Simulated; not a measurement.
Bands of LiCu₂P₂

```yaml
crystal:
  lattice:
    - [-1.94350, 1.94350, 4.77500]
    - [1.94350, -1.94350, 4.77500]
    - [1.94350, 1.94350, -4.77500]
  atoms:
    - { symbol: Li, position: [0.00000, 0.00000, 0.00000] }
    - { symbol: Cu, position: [0.75000, 0.25000, 0.50000] }
    - { symbol: Cu, position: [0.25000, 0.75000, 0.50000] }
    - { symbol: P, position: [0.38800, 0.38800, 0.00000] }
    - { symbol: P, position: [0.61200, 0.61200, 0.00000] }
```

Atoms are numbered in the order listed.

The cell is COD entry 2107157, as deposited and not checked against the literature; nothing was relaxed.

These are results of an electronic-structure code, DFT, PBE, all-electron LAPW, scalar-relativistic, not measurements.

Settings: a Γ-centred 8×8×10 k mesh, Fermi–Dirac smearing of 0.05 eV, basis error target 1 meV/atom, no spin polarisation; this mesh doesn't keep the crystal's whole symmetry, which leaves small spurious terms.

Points in fractions of the reciprocal vectors of this cell: Γ (0, 0, 0), X (0, 0, 0.5), P (0.25, 0.25, 0.25), N (0, 0.5, 0), M (0.5, 0.5, -0.5), S (0.291, 0.709, -0.291), S0 (-0.291, 0.291, 0.291). The path joins them by straight lines in the order Γ–X–P–N–Γ–M–S–S0–Γ; legs that retrace an earlier one aren't tabulated. Energies are in eV from the Fermi level.

**Question.** Is there a gap?

**Answer.** none: with an odd electron count and no spin polarisation the bands can't all be full, a metal in this set-up (spin order or a larger cell could open a gap).

**Question.** List the levels between -20 and 4.5 eV at the symmetry points.

**Answer.** 
Γ: -13.75, -9.57, -7.42, -5.01 (×2), -4.30, -4.21, -3.64 (×2), -3.33, -3.18, -2.94, -2.48, -1.60 (×2), -0.81 (×2), 2.45, 2.49, 2.98, 3.36
X: -12.50, -9.58, -6.80, -5.79, -5.35, -5.08, -3.93, -3.84, -3.76, -3.70, -3.56, -3.24, -3.13, -3.12, -2.29, -1.89, -1.28, 0.99, 2.48, 2.59
P: -12.50, -9.58, -6.46 (×2), -5.35, -4.32 (×2), -3.77, -3.69 (×2), -3.68, -3.13, -3.12, -2.74 (×2), -1.78 (×2), 0.75, 3.61, 4.16, 4.46 (×2)
N: -12.94, -10.23, -6.49, -6.19, -4.66, -4.63, -4.29, -3.77, -3.58, -3.56, -3.52, -3.45, -3.36, -2.58, -1.11, -0.84, 0.69, 1.68, 2.28, 4.08
M: -12.96, -11.70, -6.00, -4.53 (×2), -4.29, -4.26 (×2), -4.09, -3.31, -2.94, -2.60 (×2), -2.48, -1.59, 1.35, 1.55, 1.95 (×2), 2.04, 4.22 (×2)
S: -12.86, -10.57, -6.70, -5.39, -4.93, -4.56, -4.39, -3.72, -3.72, -3.57, -3.39 (×2), -3.35, -1.87, -1.56, -1.37, 1.16, 2.11, 3.07, 3.74, 4.23
S0: -12.86, -10.57, -6.70, -5.39, -4.93, -4.56, -4.39, -3.72, -3.72, -3.57, -3.39 (×2), -3.35, -1.87, -1.56, -1.37, 1.16, 2.11, 3.07, 3.74, 4.23

Cost: the run behind this (5 atoms in its input) took 85 s of wall time on 2 threads (processor not recorded). The program was a development build.
